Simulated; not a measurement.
Level of theory: DFT PBE, scalar-relativistic, plane waves, PAW. Settings: cutoff 420 eV, Γ-centred meshes spaced at most about 0.3 Å⁻¹, and about 0.25 Å⁻¹ or finer for metals (2π included), Gaussian smearing. No spin polarisation.

These are static total energies at zero pressure.

Problem. Which of these relaxed structures of BiSe2 is the lowest in energy?
A. Space group I4/mmm (No. 139), tetragonal, a = 3.807 Å, c = 10.578 Å. Bi is surrounded by 8 Se at 3.10 Å, 2 Se at 3.75 Å and 4 Bi at 3.81 Å; around Se lie 1 Se at 3.09 Å, 4 Bi at 3.10 Å, 4 Se at 3.48 Å, 1 Bi at 3.75 Å and 4 Se at 3.81 Å.
B. Space group I4/mmm (No. 139), tetragonal, a = 4.128 Å, c = 9.818 Å. Around Bi lie 8 Se at 3.17 Å, 2 Se at 3.69 Å and 4 Bi at 4.13 Å; around Se lie 1 Se at 2.45 Å, 4 Bi at 3.17 Å and 1 Bi at 3.69 Å.
C. Space group P6/mmm (No. 191), hexagonal, a = 4.861 Å, c = 3.668 Å. Around Bi lie 12 Se at 3.35 Å and 2 Bi at 3.67 Å; Se is surrounded by 3 Se at 2.81 Å, 6 Bi at 3.35 Å and 2 Se at 3.67 Å.
D. Space group I4_1/amd (No. 141), tetragonal, a = 5.096 Å, c = 17.393 Å. Around Bi lie 4 Se at 2.86 Å and 2 Se at 3.04 Å; around Se lie 2 Bi at 2.86 Å, 1 Bi at 3.04 Å and 2 Se at 3.09 Å.

Solution. D. The next of these, A, lies 13 meV/atom higher. Forms: D anatase type, I4_1/amd; A I4/mmm; B CaC2 type, I4/mmm; C P6/mmm. Counting Se atoms around Bi (those within 1.25 times the shortest such distance or 1.15 times the sum of covalent radii; a plus sign parts nearer from farther groups; the shortest distance is added where it exceeds 1.18 times the sum of covalent radii): D has Bi 6; A has Bi 8+2; B has Bi 8+2 from 3.2 Å; C has Bi 12 from 3.4 Å. B holds Se–Se pairs (shortest 2.45 Å) (bonds between like non-metal atoms; other contacts aren't counted). All come from invented guesses. The lowest form computed isn't among them: it has space group C2/m (No. 12), 29.9 Å³/atom, is reached from a Materials Project cell and lies 0.34 eV/atom below the best shown. Even the lowest of the cells shown lies +0.04 eV/atom against the elements.

For metals, differences of a few meV/atom aren't resolved. Weakly bound directions are ill-defined at this level, which has no dispersion term (I4/mmm at 25.5 Å³/atom), and this can change margins and order among such cells. Spin–orbit coupling, which can matter for Bi, is left out. In I4/mmm at 25.5 Å³/atom, I4/mmm at 27.9 Å³/atom, P6/mmm an odd number of electrons in the primitive cell allows no gap without spin; a larger cell or a magnetic state could open one. Cells relaxed within their symmetry can be saddle points. Some candidate types were left out of the draw beforehand, so a known form may be missing.
